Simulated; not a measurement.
The system is Cu3N.

```
CELL_PARAMETERS angstrom
3.80700 0.00000 0.00000
0.00000 3.80700 0.00000
0.00000 0.00000 3.80700
ATOMIC_POSITIONS crystal
Cu 0.00000 0.00000 0.50000
Cu 0.00000 0.50000 0.00000
Cu 0.50000 0.00000 0.00000
N 0.00000 0.00000 0.00000
```

Base run:

* Program: an electronic-structure code
* Functional: HSE06
* Potentials or basis: built-in PAW
* Cutoff: 420 eV (not typed: the program's choice for these potentials)
* k mesh: 4 × 4 × 4
* Occupations: fermi-dirac, width 0.05 eV
* Spin: no spin polarisation

Its results: band gap on the k mesh 0.94 eV, indirect (least direct gap 1.66 eV); pressure 1.6 GPa.

After a change of settings the same cell gave: band gap on the k mesh 0.91 eV, indirect (least direct gap 1.63 eV); pressure -2.7 GPa. Which change was it?
A. functional from HSE06 to PBEsol0
B. functional from HSE06 to HSEsol
C. functional from HSE06 to r2SCANh; cutoff from 420 eV (not typed: the program's choice for these potentials) to 500 eV (not typed: the program's choice for these potentials)
D. functional from HSE06 to HF

B.

Caveats: the PAW data sets come from PBE, with cores solved anew for the run's functional, which leaves a small shift of forces and pressure; the thresholds are loose for stress.

Wall time of the runs with 4 atoms in the input: HF band structure, 6.7 min; HSE06 band structure, 7.8 min; HSEsol band structure, 9 min; r2SCANh band structure, 9.4 min; PBEsol0 band structure, 10 min. They ran on 2 threads of Intel Xeon at 2.5 GHz (Skylake/Cascade Lake). This isn't a like-for-like benchmark. The hosts were shared, so the times are rough. The program was a development build.
